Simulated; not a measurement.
MoSe$_{2}$: moving Mo off its site

MoSe$_{2}$, P-6m2, a = 3.283 Å, c = 17.578 Å. The cell holds a free layer, 14 Å of vacuum away from its images, not a bulk crystal. The program: PBE+D3(BJ), PAW, 420 eV, Γ-centred 9×9×2 mesh on 3 atoms, Gaussian smearing 0.05 eV; no spin polarisation.

```xyz
3
Lattice="3.2829 0.0000 0.0000 -1.6414 2.8430 0.0000 0.0000 0.0000 17.5779" Properties=species:S:1:pos:R:3 pbc="T T T"
Mo    0.0000    0.0000    0.0000
Se    0.0000    1.8954    1.6749
Se    0.0000    1.8954   15.9030
```

Atom 1 (Mo) moves by x along the unit vector (-0.649, -0.375, 0.662), with its periodic images; all else is held. y is the free energy of the cell over the start, F the force along the path summed over the moved atoms.

```
 x (Å) y (meV) F (eV/Å)
-0.200    429.5      4.29
-0.150    241.8      3.22
-0.100    107.6      2.15
-0.050     26.9      1.08
 0.000      0.0      0.00
 0.050     27.1     -1.09
 0.100    109.0     -2.19
 0.150    246.8     -3.33
 0.175        ?         ?
 0.200    442.5     -4.51
```

Question: Fit y = c2 x² + c3 x³ + c4 x⁴ to the energies of the other rows, give the force constant, and predict energy and force of the missing row.

Answer: Least squares on the rows shown. y = 10804 x² + 800.33 x³ + 2391.7 x⁴. The force constant is 2 c2 = 21.6 eV/Å² (for all images moving together, not for a lone atom). The force −dy/dx at the missing row is -3.91 eV/Å (computed -3.91). At x = 0.175 the fit asked for gives 337.4 meV. The run gave 337.3 meV, so the fit is 0.1 meV too high, within the rms miss on the fitted rows (0.1 meV).

This form isn't the usual stable structure of the compound.

Cost: 10 runs of about 2.8 core-minutes in all, on Intel Xeon Platinum 8259CL (Skylake/Cascade Lake) (shared hosts).